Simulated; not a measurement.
A plane-wave DFT run (scalar-relativistic PAW potentials unless the input names others): input and command.

```yaml
crystal:
  lattice:
    - [0.0, 2.9974986271, 2.9974986271]
    - [2.9974986271, 0.0, 2.9974986271]
    - [2.9974986271, 2.9974986271, 0.0]
  atoms:
    - { symbol: Mg, position: [0.0, 0.0, 0.0] }
    - { symbol: Se, position: [0.25, 0.25, 0.25] }
basis:
  ecutwfc: "25.7 Ry"
  xc_grid: 1
kpoints:
  mp_grid: { grid: [8, 8, 8] }
hamiltonian:
  xc: pbe
scf:
  occupations: { method: gaussian, width: 0.02 }
  algorithm: density_mixing
output:
  forces: true
  eigenvalues: true
  stress: true
```

```bash
dft run input.yaml --threads 1 --pin off --max-ram 2560MiB --backend cpu --events-out ev --progress --plain --runs-dir out
```

Abridged log:
```
Warning: basis.ecutwfc = 349.66631326 eV is below the records' recommended 420 eV, and the density's cutoff is lower with it unless basis.ecutrho_ratio is high enough to keep the records' density cutoff: compare with a run at a higher cutoff
Basis set: ecut = 349.66631326 eV, 821 PW (Γ)
Bands: 17, of which v1, the nominal top of the filled ones, is band 13 counted from 1 (12 counted from 0)
Symmetry: 24 space group operations
k-points: 29 of 512 (time reversal used)
SCF iter   1: F=—  HF=-7395.391325 eV  |F-HF|=—  |Δ(HF+E_count)|=         —  Δρ=5.02e-4  dr2=1.26e-4  ethr=1.77e-3  ⟨swp⟩=6.1  Hψ=2384  notcnv=0
SCF iter   2: F=—  HF=-7395.390645 eV  |F-HF|=—  |Δ(HF+E_count)|=   6.80e-4  Δρ=4.38e-4  dr2=1.82e-4  ethr=4.86e-7  ⟨swp⟩=2.9  Hψ=1201  notcnv=0
SCF iter   3: F=—  HF=-7395.390578 eV  |F-HF|=—  |Δ(HF+E_count)|=   6.70e-5  Δρ=1.54e-4  dr2=5.68e-6  ethr=4.86e-7  ⟨swp⟩=2.0  Hψ=839  notcnv=0
SCF iter   4: F=—  HF=-7395.390579 eV  |F-HF|=—  |Δ(HF+E_count)|=   1.20e-6  Δρ=7.13e-5  dr2=1.60e-6  ethr=2.19e-8  ⟨swp⟩=2.0  Hψ=838  notcnv=0
SCF iter   5: F=—  HF=-7395.390581 eV  |F-HF|=—  |Δ(HF+E_count)|=   2.11e-6  Δρ=1.69e-5  dr2=1.88e-7  ethr=6.15e-9  ⟨swp⟩=2.0  Hψ=696  notcnv=0
SCF iter   6: F=-7395.390581 eV  HF=-7395.390581 eV  |F-HF|=3.19e-8  |Δ(HF+E_count)|=   3.47e-9  Δρ=6.80e-6  dr2=3.58e-8  ethr=3.85e-10  ⟨swp⟩=5.1  Hψ=2179  notcnv=0
SCF 1 converged in 6 iterations: F = -7395.390581 eV  dr2 = 3.58e-8
SCF converged after 6 iterations
Free energy (F): -7395.390581 eV
Harris-Foulkes:  -7395.390581 eV  (|F-HF|=3.19e-8)
Internal energy: -7395.390581 eV  (E = F + TS)
E sigma→0 (E₀):  -7395.390581 eV
Fermi energy:    5.213316 eV
--- Forces (eV/Å), atoms counted from 1 ---
  atom   1  Mg     0.00000000     0.00000000     0.00000000
  atom   2  Se     0.00000000     0.00000000     0.00000000
--- Stress (GPa, compression-positive) ---
        0.009011       0.000000       0.000000
        0.000000       0.009011       0.000000
        0.000000       0.000000       0.009011
  P = ⅓ Tr σ = 0.0090 GPa (0.090 kbar)
```

Apart from outputs, empty bands and the relaxation, which only the reference makes, the input differs from a reference run on usual settings in scf.algorithm: not typed → "density_mixing"; basis.xc_grid: not typed → 1; basis.ecutwfc: 420 → "25.7 Ry". The reference, at the same geometry, ended its own course with pressure 0.00 GPa, largest force 0.000 eV/Å, gap on the mesh 2.54 eV. This run converged in 6 SCF iterations with an energy at zero smearing 0.91 meV/atom above the reference's, pressure 0.01 GPa, largest force 0.000 eV/Å, gap on the mesh 2.54 eV. Its cutoff is looser than usual, yet energy, pressure and forces hardly moved.

It took 0.6 s on 1 thread of AMD EPYC 9B45 (Zen 5) (shared host), peak memory 0.34 GiB.